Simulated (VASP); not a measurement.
# InP (F-43m) in VASP: notebook

One crystal, InP, is run at these levels: LDA; tasks: single point.

Program: VASP 6.6.1. These are calculated values, not measurements. Logs are shortened: lines on timing, memory, paths and dates and some standing lists are left out, and cuts for length are marked.

### Step 1. The undisturbed crystal

The structure is cubic, space group F-43m (No. 216). The conventional cell has a = 5.861 Å, b = 5.861 Å, c = 5.861 Å, α = 90.00°, β = 90.00°, γ = 90.00°. Around In (site symmetry -43m) lie 4 P at 2.54 Å. P (site symmetry -43m) has 4 In at 2.54 Å as nearest neighbours.

### Step 2. Single point, LDA (grid = ENCUT=340 dk=0.45 cell=2x2x1 ISMEAR=0 SIGMA=0.05 LREAL=Auto EDIFF=1e-06)

File INCAR:

```
SYSTEM = InP
ALGO = Fast
EDIFF = 1E-6
ENCUT = 340
ISIF = 2
ISMEAR = 0
LASPH = .TRUE.
LCHARG = .FALSE.
LREAL = Auto
LWAVE = .FALSE.
NBANDS = 44
NELM = 120
PREC = Accurate
SIGMA = 0.05
```

File KPOINTS:

```
k-points
0
G
  5 5 5
  0 0 0
```

File POSCAR:

```
InP
1.0
    0.0000000000      5.8610000000      5.8610000000
    5.8610000000      0.0000000000      5.8610000000
    2.9305000000      2.9305000000      0.0000000000
In P
4 4
Direct
    0.0000000000      0.0000000000      0.0000000000
    0.0000000000      0.5000000000      0.0000000000
    0.5000000000      0.0000000000      0.0000000000
    0.5000000000      0.5000000000      0.0000000000
    0.3750000000      0.3750000000      0.7500000000
    0.3750000000      0.8750000000      0.7500000000
    0.8750000000      0.3750000000      0.7500000000
    0.8750000000      0.8750000000      0.7500000000
```

Potentials or basis: VASP PAW LDA potentials, release 64 (In_d, P).

On the command line:

```sh
$ cat potpaw_LDA.64/In_d/POTCAR potpaw_LDA.64/P/POTCAR > POTCAR
$ mpirun -np 1 vasp_std > vasp.out
```

OUTCAR:

```text
SYSTEM = InP
   EDIFF = 1E-6
   ENCUT = 340
   ISIF = 2
   ISMEAR = 0
   LASPH = .TRUE.
   LREAL = Auto
   NELM = 120
   PREC = Accurate

 Found     27 irreducible k-points:

 Following reciprocal coordinates:
            Coordinates               Weight
  0.000000  0.000000  0.000000      1.000000
  0.200000  0.000000  0.000000      4.000000
  0.400000  0.000000  0.000000      4.000000
  0.200000  0.200000  0.000000      2.000000
  0.400000  0.200000  0.000000      4.000000
 -0.400000  0.200000  0.000000      4.000000
   k-points           NKPTS =     27   k-points in BZ     NKDIM =     27   number of bands    NBANDS=     44
   number of dos      NEDOS =    301   number of ions     NIONS =      8
   total plane-waves  NPLWV =  70000
   dimension x,y,z NGX =    50 NGY =   50 NGZ =   28
   dimension x,y,z NGXF=   100 NGYF=  100 NGZF=   56
   ions per type =               4   4
   NGX,Y,Z   is equivalent  to a cutoff of  10.03, 10.03, 11.23 a.u.
   NGXF,Y,Z  is equivalent  to a cutoff of  20.06, 20.06, 22.46 a.u.
 SYSTEM =  InP
   PREC   = accura    normal or accurate (medium, high low for compatibility)
   ISTART =      0    job   : 0-new  1-cont  2-samecut
   ICHARG =      2    charge: 1-file 2-atom 10-const
   ISPIN  =      1    spin polarized calculation?
   LNONCOLLINEAR =      F non collinear calculations
   LSORBIT =      F    spin-orbit coupling
   LASPH  =      T    aspherical Exc in radial PAW
   ENCUT  =  340.0 eV  24.99 Ry    5.00 a.u.  12.46 12.46  6.23*2*pi/ulx,y,z
   NELM   =    120;   NELMIN=  2; NELMDL= -5     # of ELM steps
   EDIFF  = 0.1E-05   stopping-criterion for ELM
   LREAL  =      T    real-space projection
   EDIFFG = 0.1E-04   stopping-criterion for IOM
   NSW    =      0    number of steps for IOM
   IBRION =     -1    ionic relax: 0-MD 1-quasi-New 2-CG
   NFREE  =      0    steps in history (QN), initial steepest desc. (CG)
   ISIF   =      2    stress and relaxation
   ISYM   =      2    0-nonsym 1-usesym 2-fastsym
   POTIM  = 0.5000    time-step for ionic-motion
   TEBEG  =    0.0;   TEEND  =   0.0 temperature during run
   PSTRESS=    0.0 pullay stress
   NELECT =      72.0000    total number of electrons
   NUPDOWN=      -1.0000    fix difference up-down
   EMIN   =  10.00;   EMAX   =-10.00  energy-range for DOS
   EFERMI =   0.00;   METHOD = LEGACY
   ISMEAR =     0;   SIGMA  =   0.05  broadening in eV -4-tet -1-fermi 0-gaus
   EFERMI_NEDOS =   21; number of points for ismear=-14 and -15
   IALGO  =     68    algorithm
   IMIX   =      4    mixing-type and parameters
     AMIX     =   0.40;   BMIX     =  1.00
     AMIX_MAG =   1.60;   BMIX_MAG =  1.00
  volume/ion in A,a.u.               =      25.17       169.83
  Fermi-wavevector in a.u.,A,eV,Ry     =   1.162021  2.195901 18.371846  1.350293
  Thomas-Fermi vector in A             =   2.298587
   LORBIT       =      0    0 simple, 1 ext, 2 COOP (PROOUT), +10 PAW based schemes
   GGA     = CA    functional components
   LHFCALC =     F    Hartree Fock is set to
   AEXX    =    0.0000 exact exchange contribution
   IVDW    =     0    specifies the selected vdW correction
   LEPSILON=     F    determine dielectric tensor
   LRPA    =     F    only Hartree local field effects (RPA)
 non-spin polarized calculation
 RMM-DIIS sequential band-by-band and
 Gauss-broadening in eV      SIGMA  =   0.05
  energy-cutoff  :      340.00
  volume of cell :      201.33
 maximum number of plane-waves:      2885
 NGX is ok and might be reduce to    50
   NGX = 25   NGY = 25   NGZ = 13

 number of electron      71.9999965 magnetization

 Free energy of the ion-electron system (eV)
  ---------------------------------------------------
  ext. energy  EPLUGINS =         0.00000000
  ---------------------------------------------------
  free energy    TOTEN  =       -38.65360959 eV

  energy without entropy =      -38.65360959  energy(sigma->0) =      -38.65360959

 E-fermi :   5.2492     XC(G=0):  -9.6104

 val. band max:        5.0130300824   @ k =   0.0000   0.0000   0.0000
 cond. band min:       5.5199975982   @ k =   0.0000   0.0000   0.0000
 fundamental gap:      0.5069675157
 Fermi energy:         5.2492474737

 k-point     1 :       0.0000    0.0000    0.0000
  band No.  band energies     occupation
      1      -9.3547      2.00000
      2      -9.2892      2.00000
      3      -9.2892      2.00000
      4      -9.1704      2.00000
      5      -9.1693      2.00000
      6      -9.1690      2.00000
[... 36 lines left out ...]
     43       8.9740      0.00000
     44       8.9740      0.00000

 k-point     2 :       0.2000    0.0000    0.0000
  band No.  band energies     occupation
      1      -9.3457      2.00000
      2      -9.2909      2.00000
      3      -9.2786      2.00000
      4      -9.1823      2.00000
      5      -9.1645      2.00000
      6      -9.1640      2.00000
[... 36 lines left out ...]
     43       9.1640      0.00000
     44       9.3736      0.00000

 k-point     3 :       0.4000    0.0000    0.0000
  band No.  band energies     occupation
      1      -9.3235      2.00000
      2      -9.3014      2.00000
      3      -9.2505      2.00000
      4      -9.2137      2.00000
      5      -9.1523      2.00000
      6      -9.1518      2.00000
[... 36 lines left out ...]
     43       9.5658      0.00000
     44       9.6609      0.00000

 k-point     4 :       0.2000    0.2000    0.0000
  band No.  band energies     occupation
      1      -9.3399      2.00000
      2      -9.2870      2.00000
      3      -9.2870      2.00000
      4      -9.1911      2.00000
      5      -9.1603      2.00000
      6      -9.1590      2.00000
[... 36 lines left out ...]
     43       9.4967      0.00000
     44       9.5071      0.00000

 k-point     5 :       0.4000    0.2000    0.0000
  band No.  band energies     occupation
      1      -9.3184      2.00000
      2      -9.2983      2.00000
      3      -9.2661      2.00000
      4      -9.2169      2.00000
      5      -9.1501      2.00000
      6      -9.1465      2.00000
[... 36 lines left out ...]
     43       9.4796      0.00000
     44       9.7031      0.00000

 k-point     6 :      -0.4000    0.2000    0.0000
  band No.  band energies     occupation
      1      -9.3159      2.00000
      2      -9.2916      2.00000
      3      -9.2488      2.00000
      4      -9.2345      2.00000
      5      -9.1454      2.00000
      6      -9.1402      2.00000
[... 36 lines left out ...]
     43       9.4166      0.00000
     44       9.6470      0.00000

 [... further k-points ...]

------------------------ aborting loop because EDIFF is reached ----------------------------------------

  FORCE on cell =-STRESS in cart. coord.  units (eV):
  Direction    XX          YY          ZZ          XY          YZ          ZX
  --------------------------------------------------------------------------------------
  -------------------------------------------------------------------------------------
  Total       -1.7864660     -1.7864660     -1.9370658      0.1033794      0.0000000      0.0000000
  in kB      -14.2164176    -14.2164176    -15.4148673      0.8226774      0.0000000      0.0000000
  external PRESSURE =     -14.6159009 kB  Pullay stress =       0.0000000 kB

 VOLUME and BASIS-vectors are now :
 -----------------------------------------------------------------------------
  energy-cutoff  :      340.00
  volume of cell :      201.33
      direct lattice vectors                 reciprocal lattice vectors
     0.000000000  5.861000000  5.861000000    -0.085309674  0.085309674  0.085309674
     5.861000000  0.000000000  5.861000000     0.085309674 -0.085309674  0.085309674
     2.930500000  2.930500000  0.000000000     0.170619348  0.170619348 -0.170619348

 POSITION                                       TOTAL-FORCE (eV/Angst)
 -----------------------------------------------------------------------------------
      0.00000      0.00000      0.00000         0.000000      0.000000      0.000044
      2.93050      0.00000      2.93050         0.000000      0.000000      0.000044
      0.00000      2.93050      2.93050         0.000000      0.000000      0.000044
      2.93050      2.93050      5.86100         0.000000      0.000000      0.000044
      4.39575      4.39575      4.39575         0.000000      0.000000     -0.000044
      7.32625      4.39575      7.32625         0.000000      0.000000     -0.000044
      4.39575      7.32625      7.32625         0.000000      0.000000     -0.000044
      7.32625      7.32625     10.25675         0.000000      0.000000     -0.000044
 -----------------------------------------------------------------------------------
    total drift:                               -0.000000     -0.000000      0.019183

  FREE ENERGIE OF THE ION-ELECTRON SYSTEM (eV)
  ---------------------------------------------------
  free  energy   TOTEN  =       -38.6536095915 eV

  energy  without entropy=      -38.6536095915  energy(sigma->0) =      -38.65360959
```

It took 4.4 min on 1 thread of Intel Xeon Platinum 8259CL at 2.50GHz (Skylake/Cascade Lake), shared host; peak memory 0.24 GiB.

These settings aren't checked as converged: the numbers below hold their error.

What came out:

```
Free energy            : -38.6536 eV
Pressure               : -1.5 GPa
Band gap on the k mesh : 0.51 eV
```

Caveat: spin-orbit coupling is left out, which moves the levels of the heavy elements; the run breaks the cell's symmetry a little.

### Step 3. Single point, LDA (grid = ENCUT=400 dk=0.45 cell=2x2x1 ISMEAR=0 SIGMA=0.05 LREAL=Auto EDIFF=1e-06)

INCAR, as its differences from that of step 2:

```diff
@@ -3,3 +3,3 @@
 EDIFF = 1E-6
-ENCUT = 340
+ENCUT = 400
 ISIF = 2
```

KPOINTS is that of step 2.

POSCAR is that of step 2.

Potentials or basis: VASP PAW LDA potentials, release 64 (In_d, P).

On the command line:

```sh
$ cat potpaw_LDA.64/In_d/POTCAR potpaw_LDA.64/P/POTCAR > POTCAR
$ mpirun -np 1 vasp_std > vasp.out
```

OUTCAR:

```text
SYSTEM = InP
   EDIFF = 1E-6
   ENCUT = 400
   ISIF = 2
   ISMEAR = 0
   LASPH = .TRUE.
   LREAL = Auto
   NELM = 120
   PREC = Accurate

 Found     27 irreducible k-points:

 Following reciprocal coordinates:
            Coordinates               Weight
  0.000000  0.000000  0.000000      1.000000
  0.200000  0.000000  0.000000      4.000000
  0.400000  0.000000  0.000000      4.000000
  0.200000  0.200000  0.000000      2.000000
  0.400000  0.200000  0.000000      4.000000
 -0.400000  0.200000  0.000000      4.000000
   k-points           NKPTS =     27   k-points in BZ     NKDIM =     27   number of bands    NBANDS=     44
   number of dos      NEDOS =    301   number of ions     NIONS =      8
   total plane-waves  NPLWV =  81648
   dimension x,y,z NGX =    54 NGY =   54 NGZ =   28
   dimension x,y,z NGXF=   108 NGYF=  108 NGZF=   56
   ions per type =               4   4
   NGX,Y,Z   is equivalent  to a cutoff of  10.83, 10.83, 11.23 a.u.
   NGXF,Y,Z  is equivalent  to a cutoff of  21.66, 21.66, 22.46 a.u.
 SYSTEM =  InP
   PREC   = accura    normal or accurate (medium, high low for compatibility)
   ISTART =      0    job   : 0-new  1-cont  2-samecut
   ICHARG =      2    charge: 1-file 2-atom 10-const
   ISPIN  =      1    spin polarized calculation?
   LNONCOLLINEAR =      F non collinear calculations
   LSORBIT =      F    spin-orbit coupling
   LASPH  =      T    aspherical Exc in radial PAW
   ENCUT  =  400.0 eV  29.40 Ry    5.42 a.u.  13.52 13.52  6.76*2*pi/ulx,y,z
   NELM   =    120;   NELMIN=  2; NELMDL= -5     # of ELM steps
   EDIFF  = 0.1E-05   stopping-criterion for ELM
   LREAL  =      T    real-space projection
   EDIFFG = 0.1E-04   stopping-criterion for IOM
   NSW    =      0    number of steps for IOM
   IBRION =     -1    ionic relax: 0-MD 1-quasi-New 2-CG
   NFREE  =      0    steps in history (QN), initial steepest desc. (CG)
   ISIF   =      2    stress and relaxation
   ISYM   =      2    0-nonsym 1-usesym 2-fastsym
   POTIM  = 0.5000    time-step for ionic-motion
   TEBEG  =    0.0;   TEEND  =   0.0 temperature during run
   PSTRESS=    0.0 pullay stress
   NELECT =      72.0000    total number of electrons
   NUPDOWN=      -1.0000    fix difference up-down
   EMIN   =  10.00;   EMAX   =-10.00  energy-range for DOS
[... 15 lines left out ...]
   LEPSILON=     F    determine dielectric tensor
   LRPA    =     F    only Hartree local field effects (RPA)
 non-spin polarized calculation
 RMM-DIIS sequential band-by-band and
 Gauss-broadening in eV      SIGMA  =   0.05
  energy-cutoff  :      400.00
  volume of cell :      201.33
 maximum number of plane-waves:      3699
 NGX is ok and might be reduce to    54
   NGX = 27   NGY = 27   NGZ = 13

 number of electron      72.0000040 magnetization

 Free energy of the ion-electron system (eV)
  ---------------------------------------------------
  ext. energy  EPLUGINS =         0.00000000
  ---------------------------------------------------
  free energy    TOTEN  =       -38.66024724 eV

  energy without entropy =      -38.66024724  energy(sigma->0) =      -38.66024724

 E-fermi :   5.2426     XC(G=0):  -9.6101

 val. band max:        5.0131694675   @ k =   0.0000   0.0000   0.0000
 cond. band min:       5.5203723194   @ k =   0.0000   0.0000   0.0000
 fundamental gap:      0.5072028520
 Fermi energy:         5.2426182969

 k-point     1 :       0.0000    0.0000    0.0000
  band No.  band energies     occupation
      1      -9.3615      2.00000
      2      -9.2958      2.00000
      3      -9.2958      2.00000
      4      -9.1772      2.00000
      5      -9.1762      2.00000
      6      -9.1760      2.00000
[... 271 lines left out ...]
     43       9.4141      0.00000
     44       9.7048      0.00000

 [... further k-points ...]

------------------------ aborting loop because EDIFF is reached ----------------------------------------

  FORCE on cell =-STRESS in cart. coord.  units (eV):
  Direction    XX          YY          ZZ          XY          YZ          ZX
  --------------------------------------------------------------------------------------
  -------------------------------------------------------------------------------------
  Total       -1.4934684     -1.4934684     -1.6303687      0.1044995      0.0000000      0.0000000
  in kB      -11.8847888    -11.8847888    -12.9742200      0.8315906      0.0000000      0.0000000
  external PRESSURE =     -12.2479325 kB  Pullay stress =       0.0000000 kB

 VOLUME and BASIS-vectors are now :
 -----------------------------------------------------------------------------
  energy-cutoff  :      400.00
  volume of cell :      201.33
      direct lattice vectors                 reciprocal lattice vectors
     0.000000000  5.861000000  5.861000000    -0.085309674  0.085309674  0.085309674
     5.861000000  0.000000000  5.861000000     0.085309674 -0.085309674  0.085309674
     2.930500000  2.930500000  0.000000000     0.170619348  0.170619348 -0.170619348

 POSITION                                       TOTAL-FORCE (eV/Angst)
 -----------------------------------------------------------------------------------
      0.00000      0.00000      0.00000        -0.000000     -0.000000      0.000767
      2.93050      0.00000      2.93050        -0.000000     -0.000000      0.000767
      0.00000      2.93050      2.93050        -0.000000     -0.000000      0.000767
      2.93050      2.93050      5.86100        -0.000000     -0.000000      0.000767
      4.39575      4.39575      4.39575         0.000000      0.000000     -0.000767
      7.32625      4.39575      7.32625         0.000000      0.000000     -0.000767
      4.39575      7.32625      7.32625         0.000000      0.000000     -0.000767
      7.32625      7.32625     10.25675         0.000000      0.000000     -0.000767
 -----------------------------------------------------------------------------------
    total drift:                                0.000022      0.000022     -0.007577

  FREE ENERGIE OF THE ION-ELECTRON SYSTEM (eV)
  ---------------------------------------------------
  free  energy   TOTEN  =       -38.6602472434 eV

  energy  without entropy=      -38.6602472434  energy(sigma->0) =      -38.66024724
```

stdout:

```text
POSCAR found type information on POSCAR InP
 POSCAR found :  2 types and       8 ions
 scaLAPACK will be used
 -----------------------------------------------------------------------------
|                                                                             |
|                                                                             |
|     You have a (more or less) 'small supercell' and for smaller cells       |
|     it is recommended to use the reciprocal-space projection scheme!        |
|     The real-space optimization is not efficient for small cells and it     |
|     is also less accurate ...                                               |
|     Therefore, set LREAL=.FALSE. in the INCAR file.                         |
|                                                                             |
 -----------------------------------------------------------------------------

 LDA part: xc-table for (Slater(with rela. corr.)+CA(PZ))
 , standard interpolation
 POSCAR, INCAR and KPOINTS ok, starting setup
 FFT: planning ... GRIDC
 FFT: planning ... GRID_SOFT
 FFT: planning ... GRID
 WAVECAR not read
 entering main loop
```

Run time: 4.9 min. Hardware: 1 thread of Intel Xeon Platinum 8259CL at 2.50GHz (Skylake/Cascade Lake), shared host; peak memory 0.27 GiB.

These settings aren't checked as converged: the numbers below hold their error.

What came out:

| Item | Value |
| --- | --- |
| Free energy | -38.6602 eV |
| Pressure | -1.2 GPa |
| Band gap on the k mesh | 0.51 eV |

Caveat: spin-orbit coupling is left out, which moves the levels of the heavy elements; the run breaks the cell's symmetry a little.
